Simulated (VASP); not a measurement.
The system is TaRu.

```
Ta Ru
1.0
     3.17367    0.00000    0.00000
     0.00000    3.17367    0.00000
     0.00000    0.00000    3.17367
Ta Ru
1 1
Direct
  0.50000 0.50000 0.50000
  0.00000 0.00000 0.00000
```

- Program: VASP 6.6.1
- Task: relaxation of cell and atoms
- Functional: PBEsol
- Potentials or basis: VASP PAW PBE potentials, release 64 (Ta_pv, Ru_pv)
- Cutoff: 600 eV
- k mesh: 14 × 14 × 14
- Occupations: gaussian, width 0.1 eV
- Spin: no spin polarisation

At the start: pressure -8.0 GPa; volume 15.98 Å³/atom.

Q: Where does the relaxation end?

A: Over 4 steps the energy falls by 12.8 meV/atom and the volume is 15.49 Å³/atom (-3.1 %); space group Pm-3m (No. 221, to 0.05 Å).

The path:
```tsv
step	energy change (eV)	largest force (eV/Å)	pressure (GPa)	volume (Å³)
1	0.0000	0.0000	-8.03	31.97
2	0.1859	0.0000	28.44	28.40
3	-0.0256	0.0000	-0.31	31.01
4	-0.0256	0.0000	-0.01	30.97
```

Final structure:
```
CELL_PARAMETERS angstrom
3.14051 0.00000 0.00000
0.00000 3.14051 0.00000
0.00000 0.00000 3.14051
ATOMIC_POSITIONS crystal
Ta 0.50000 0.50000 0.50000
Ru 0.00000 0.00000 0.00000
```

Caveat: the PAW data sets were made with another functional, which shifts forces and pressure a little.

Time and hardware: the PBEsol cell relaxation behind this (2 atoms in its input) took 2.5 min on one MPI rank of Intel Xeon 6975P-C (Granite Rapids). Launch command: `mpirun -np 1 vasp_std > vasp.out`. The host was shared, so the time is rough.
